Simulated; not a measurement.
**An input for SrLiGaF6**

```yaml
crystal:
  lattice:
    - [5.2319005975, 0.0, 0.0]
    - [-2.6159502988, 4.5309588275, 0.0]
    - [0.0, 0.0, 10.468016]
  atoms:
    - { symbol: Li, position: [0.3333333333, 0.6666666667, 0.75] }
    - { symbol: Li, position: [0.6666666667, 0.3333333333, 0.25] }
    - { symbol: Sr, position: [0.0, 0.0, 0.5] }
    - { symbol: Sr, position: [0.0, 0.0, 0.0] }
    - { symbol: Ga, position: [0.6666666667, 0.3333333333, 0.75] }
    - { symbol: Ga, position: [0.3333333333, 0.6666666667, 0.25] }
    - { symbol: F, position: [0.6411110033, 0.0189469967, 0.645315] }
    - { symbol: F, position: [0.3588889967, 0.9810530033, 0.354685] }
    - { symbol: F, position: [0.9810530033, 0.6221640067, 0.645315] }
    - { symbol: F, position: [0.6411110033, 0.6221640067, 0.854685] }
    - { symbol: F, position: [0.0189469967, 0.3778359933, 0.354685] }
    - { symbol: F, position: [0.3588889967, 0.3778359933, 0.145315] }
    - { symbol: F, position: [0.3778359933, 0.3588889967, 0.645315] }
    - { symbol: F, position: [0.9810530033, 0.3588889967, 0.854685] }
    - { symbol: F, position: [0.6221640067, 0.6411110033, 0.354685] }
    - { symbol: F, position: [0.0189469967, 0.6411110033, 0.145315] }
    - { symbol: F, position: [0.3778359933, 0.0189469967, 0.854685] }
    - { symbol: F, position: [0.6221640067, 0.9810530033, 0.145315] }
kpoints:
  mp_grid: { grid: [5, 5, 3] }
scf:
  occupations: { method: fermi_dirac, width: 0.02 }
hamiltonian:
  xc: pbe
  pseudopotentials: { kind: nc }
output:
  forces: true
  stress: true
  populations: true
  efg:
    quadrupole_moments_barn: { Li: -0.0401, Sr: 0.305, Ga: 0.107 }
    contact_densities: true
```

```sh
dft run input.yaml --threads 1 --pin off --max-ram 2560MiB --backend cpu --events-out ev --progress --plain --runs-dir out
```

**Question.** What happens when this input is run?

**Answer.** The program refused the input. The program says:

```
Error: output.efg without hamiltonian.pseudopotentials.kind: paw|paw_fr|all_electron or hamiltonian.pseudopotentials.kind: all_electron — the all-electron EFG reconstruction needs the PAW one-centre densities; drop the efg request, or set kind: paw (paw_fr under spin-orbit coupling) (under a functional that reads the kinetic-energy density, kind: paw is refused in some combinations and carries risks of its own in the rest: see hamiltonian.xc for the refusals and hamiltonian.pseudopotentials.kind for the risks, both in the input reference; kind: paw is refused beside gw.static_remainder)
```

Against a sound input the change was `hamiltonian.pseudopotentials`: {kind: paw} → {kind: nc}.

With the sound settings the run converges and gives V_zz (10²¹ V/m²) Sr -3.09 (η 0.00), Ga 0.25 (η 0.00), F 8.64 (η 0.28), and under 0.004 at the other sites. Without spin–orbit coupling (the program notes it for Sr) the gradients can shift by some per cent, and by up to a factor of two, as the program warns.
